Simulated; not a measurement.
S (C2/c) from a database structure at its r2SCAN+rVV10 geometry, run in a plane-wave code at 2 levels of theory. (Simulation; spin polarisation is off.)

The r2SCAN input:
```yaml
crystal:
  lattice:
    - [6.3282626947, -5.1115586813, -0.060909805]
    - [6.3282626947, 5.1115586813, -0.060909805]
    - [-2.4186089736, 0.0, 7.855994652]
  atoms:
    - { symbol: S, position: [0.7451461998, 0.9110343412, 0.1300843868] }
    - { symbol: S, position: [0.9892474392, 0.5931320568, 0.8103483603] }
    - { symbol: S, position: [0.0107525608, 0.4068679432, 0.1896516397] }
    - { symbol: S, position: [0.2548538002, 0.0889656588, 0.8699156132] }
    - { symbol: S, position: [0.3867698453, 0.7646085103, 0.5618718482] }
    - { symbol: S, position: [0.5392912373, 0.6121354072, 0.7307162312] }
    - { symbol: S, position: [0.9110343412, 0.7451461998, 0.6300843868] }
    - { symbol: S, position: [0.0082492542, 0.1416929638, 0.7288553583] }
    - { symbol: S, position: [0.4068679432, 0.0107525608, 0.6896516397] }
    - { symbol: S, position: [0.0889656588, 0.2548538002, 0.3699156132] }
    - { symbol: S, position: [0.8583070362, 0.9917507458, 0.7711446417] }
    - { symbol: S, position: [0.6121354072, 0.5392912373, 0.2307162312] }
    - { symbol: S, position: [0.7646085103, 0.3867698453, 0.0618718482] }
    - { symbol: S, position: [0.9917507458, 0.8583070362, 0.2711446417] }
    - { symbol: S, position: [0.6132301547, 0.2353914897, 0.4381281518] }
    - { symbol: S, position: [0.1416929638, 0.0082492542, 0.2288553583] }
    - { symbol: S, position: [0.5931320568, 0.9892474392, 0.3103483603] }
    - { symbol: S, position: [0.3878645928, 0.4607087627, 0.7692837688] }
    - { symbol: S, position: [0.4607087627, 0.3878645928, 0.2692837688] }
    - { symbol: S, position: [0.2353914897, 0.6132301547, 0.9381281518] }
kpoints:
  mp_grid: { grid: [4, 4, 4] }
  band_path:
    path:
      - [0.0, 0.0, 0.0]
      - [-0.4296318279, 0.4296318279, 0.0]
      - [-0.5703681721, -0.4296318279, 0.0]
      - [-0.5, -0.5, 0.0]
      - [-0.5, -0.5, 0.5]
      - [-0.6542953916, -0.3457046084, 0.5]
      - [-0.3457046084, 0.3457046084, 0.5]
      - [0.0, 0.0, 0.5]
      - [-0.5, 0.0, 0.5]
      - [0.260417, -0.270833, 0.0]
      - [0.291667, 0.291667, -0.177083]
      - [0.25, 0.25, -0.25]
    npoints: 1
hamiltonian:
  xc: r2scan
scf:
  occupations: { method: fixed }
  n_extra_bands: 9
output:
  forces: true
  stress: true
  eigenvalues: true
```

Main results, then, where recorded, the levels near the gap in eV from the Fermi energy (columns number the bands from 0), one row a point of the path (Γ, C, C₂, Y₂, M₂, D, D₂, A, L₂, (0.260, -0.271, 0), (0.292, 0.292, -0.177), Γ–M₂ (0.50)):
```
Crystal: 20 atoms, lattice volume = 506.734 Å³
Symmetry: 4 space group operations
Space group: C2/c (ITA 15)
```
```
Basis set: ecut = 500 eV, 12857 PW (Γ)
Bands: 69, of which v1, the nominal top of the filled ones, is band 60 counted from 1 (59 counted from 0)
k-points: 24 of 64
Free energy (F): -18115.669670 eV
Fermi energy:    3.097829 eV
--- Forces (eV/Å), atoms counted from 1 ---
  atom   1  S       0.00085    -0.00850      0.05344
  atom   2  S       0.05574    -0.00065    -0.00852
  atom   3  S     -0.05574      0.00065      0.00852
  atom   4  S     -0.00085      0.00850    -0.05344
  atom   5  S       0.02616    -0.00859      0.05163
  atom   6  S     -0.03784      0.03296    -0.02137
  atom   7  S       0.00085      0.00850      0.05344
  atom   8  S     -0.02530    -0.03217      0.02903
  atom   9  S     -0.05574    -0.00065      0.00852
  atom  10  S     -0.00085    -0.00850    -0.05344
  atom  11  S       0.02530    -0.03217    -0.02903
  atom  12  S     -0.03784    -0.03296    -0.02137
  atom  13  S       0.02616      0.00859      0.05163
  atom  14  S       0.02530      0.03217    -0.02903
  atom  15  S     -0.02616      0.00859    -0.05163
  atom  16  S     -0.02530      0.03217      0.02903
  atom  17  S       0.05574      0.00065    -0.00852
  atom  18  S       0.03784      0.03296      0.02137
  atom  19  S       0.03784    -0.03296      0.02137
  atom  20  S     -0.02616    -0.00859    -0.05163
--- Stress (GPa, compression-positive) ---
        0.604189       0.000000      -0.001234
        0.000000       0.627743       0.000000
       -0.001234       0.000000       0.677469
  P = ⅓ Tr σ = 0.6365 GPa (6.365 kbar)
```
```tsv
band_57	band_58	band_59	band_60	band_61	band_62
-0.640	-0.373	-0.252	2.356	2.691	2.704
-0.454	-0.366	-0.103	2.409	2.461	2.589
-0.454	-0.366	-0.103	2.409	2.461	2.589
-0.388	-0.383	-0.153	2.390	2.501	2.535
-0.339	-0.232	-0.232	2.485	2.485	2.608
-0.355	-0.273	-0.273	2.468	2.468	2.733
-0.355	-0.273	-0.273	2.468	2.468	2.733
-0.648	-0.308	-0.308	2.420	2.420	2.881
-0.386	-0.320	-0.165	2.435	2.505	2.706
-0.697	-0.439	0.001	2.496	2.555	2.734
-0.471	-0.264	-0.241	2.168	2.578	2.735
-0.515	-0.285	-0.198	2.190	2.624	2.787
```

With r2SCAN the valence top lies at k = (0.260, -0.271, 0) and the conduction bottom at k = (0.292, 0.292, -0.177), 2.17 eV higher; the smallest vertical gap, at Γ–M₂ (0.50 of the way from Γ), is 2.39 eV.

HSE06. Against the first input these blocks differ (the band path and keys that only write files left aside):
```yaml
kpoints:
  mp_grid: { grid: [2, 2, 2] }
hamiltonian:
  xc: hse06
```

```
Basis set: ecut = 420 eV, 9911 PW (Γ)
Bands: 69, of which v1, the nominal top of the filled ones, is band 60 counted from 1 (59 counted from 0)
k-points: 6 of 8
Exchange kernel: α = 0.2500, screened, ω = 0.2079 Å⁻¹, Wigner–Seitz truncation, v(0) = 1036.1489 eV·Å³, q-mesh 2×2×2
hybrid outer 1: dexx = +1.043e-1 eV, tail = 9.11e-5 eV
hybrid outer 2: dexx = +3.406e-6 eV, tail = 1.60e-8 eV, Δε = 7.56e-4 eV, ΔF = 6.15e-3 eV/Å
Free energy (F): -18049.232857 eV
Fermi energy:    2.638868 eV
--- Forces (eV/Å), atoms counted from 1 ---
  atom   1  S       0.08419    -0.05383      0.30920
  atom   2  S       0.29580    -0.00059    -0.06018
  atom   3  S     -0.29580      0.00059      0.06018
  atom   4  S     -0.08419      0.05383    -0.30920
  atom   5  S       0.03853    -0.06232      0.30500
  atom   6  S     -0.11430      0.24928    -0.11701
  atom   7  S       0.08419      0.05383      0.30920
  atom   8  S     -0.04328    -0.24047      0.12485
  atom   9  S     -0.29580    -0.00059      0.06018
  atom  10  S     -0.08419    -0.05383    -0.30920
  atom  11  S       0.04328    -0.24047    -0.12485
  atom  12  S     -0.11430    -0.24928    -0.11701
  atom  13  S       0.03853      0.06232      0.30500
  atom  14  S       0.04328      0.24047    -0.12485
  atom  15  S     -0.03853      0.06232    -0.30500
  atom  16  S     -0.04328      0.24047      0.12485
  atom  17  S       0.29580      0.00059    -0.06018
  atom  18  S       0.11430      0.24928      0.11701
  atom  19  S       0.11430    -0.24928      0.11701
  atom  20  S     -0.03853    -0.06232    -0.30500
--- Stress (GPa, compression-positive) ---
        0.263566       0.000000       0.026558
        0.000000       0.053518       0.000000
        0.026558       0.000000       0.583195
  P = ⅓ Tr σ = 0.3001 GPa (3.001 kbar)
```
```tsv
band_57	band_58	band_59	band_60	band_61	band_62
-0.618	-0.335	-0.207	3.190	3.553	3.579
-0.426	-0.328	-0.062	3.264	3.308	3.448
-0.426	-0.328	-0.062	3.264	3.308	3.448
-0.358	-0.349	-0.109	3.241	3.351	3.381
-0.307	-0.192	-0.192	3.331	3.331	3.462
-0.317	-0.236	-0.236	3.322	3.322	3.583
-0.317	-0.236	-0.236	3.322	3.322	3.583
-0.626	-0.273	-0.273	3.268	3.268	3.764
-0.351	-0.284	-0.120	3.288	3.364	3.559
-0.676	-0.403	0.045	3.346	3.431	3.595
-0.443	-0.217	-0.205	2.999	3.442	3.587
-0.489	-0.239	-0.159	3.024	3.497	3.654
```

The HSE06 gap is indirect, 2.95 eV (k = (0.260, -0.271, 0) to k = (0.292, 0.292, -0.177)), below the direct gap of 3.18 eV at Γ–M₂ (0.50 of the way from Γ). The mean pressure at these positions is +0.3 GPa, compression counted positive. The stress of a hybrid is loosely converged here.

Small level splittings and stresses of the hybrids carry the error of their coarser meshes.

Totals of different functionals can't be compared.

The meshes of the hybrids are coarse, so their gaps aren't converged to the digits shown.

Cost: 5 timed runs behind this (inputs of 20 atoms) took 8.9 to 59 s of wall time each (median 29 s), on one NVIDIA H100 GPU, with 2 threads of AMD EPYC 7R13 (Zen 3). Of these: r2SCAN single point, 9.8 s; r2SCAN+rVV10 relaxation, 43 s; HSE06 single point, 59 s. The times give a sense of scale, and aren't a controlled comparison. The hosts were shared, and the program was a development build.
